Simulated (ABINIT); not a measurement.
# LaSe: band structure with PBE

The system is LaSe.

```
La Se
1.0
     0.00000    3.03000    3.03000
     3.03000    0.00000    3.03000
     3.03000    3.03000    0.00000
La Se
1 1
Direct
  0.00000 0.00000 0.00000
  0.50000 0.50000 0.50000
```

```
Program                                         : ABINIT 10.8.3 (patched build)
Task                                            : band structure
Functional                                      : PBE
Potentials or basis                             : JTH PAW PBE v2.0
Cutoff                                          : 680 eV
k mesh                                          : 8 × 8 × 8
Occupations                                     : fermi-dirac, width 0.05 eV
Spin                                            : no spin polarisation
Fine-grid cutoff                                : 1278.94 eV
Exchange and correlation inside the PAW spheres : full angular mesh (pawxcdev 0, this build's default; the released program takes 1)
```

```
Pressure                                              : 1.9 GPa
Band gap on the k mesh                                : none (metal or under the smearing width)
Valence electrons inside the program's atomic spheres : La 7.93; Se 4.02
```

Levels at the corners of the path, in eV from the Fermi level:
```csv
point,band 4,band 5,band 6,band 7,band 8,band 9,band 10,band 11,band 12,band 13
Γ,-16.85,-14.14,-2.93,-2.93,-2.93,0.12,0.12,0.12,1.01,1.01
X,-17.05,-13.98,-3.72,-3.12,-3.12,-1.77,1.53,1.54,1.64,1.64
W,-17.21,-13.52,-4.50,-3.71,-3.71,0.48,0.48,1.59,1.59,1.65
K,-16.99,-13.55,-4.31,-3.81,-3.76,-0.45,1.35,1.44,1.59,1.65
Γ,-16.85,-14.14,-2.93,-2.93,-2.93,0.12,0.12,0.12,1.01,1.01
L,-16.89,-12.82,-5.62,-4.47,-4.47,1.00,1.39,1.39,1.68,1.68
U,-16.99,-13.55,-4.31,-3.81,-3.76,-0.45,1.35,1.44,1.59,1.65
W,-17.21,-13.52,-4.50,-3.71,-3.71,0.48,0.48,1.59,1.59,1.65
L,-16.89,-12.82,-5.62,-4.47,-4.47,1.00,1.39,1.39,1.68,1.68
K,-16.99,-13.55,-4.31,-3.81,-3.76,-0.45,1.35,1.44,1.59,1.65
```

Run time: 3.1 min on 1 thread of Arm Neoverse V1, on a shared host, peak memory 0.23 GiB.

Caveat: spin-orbit coupling is left out, which moves the levels of the heavy elements.
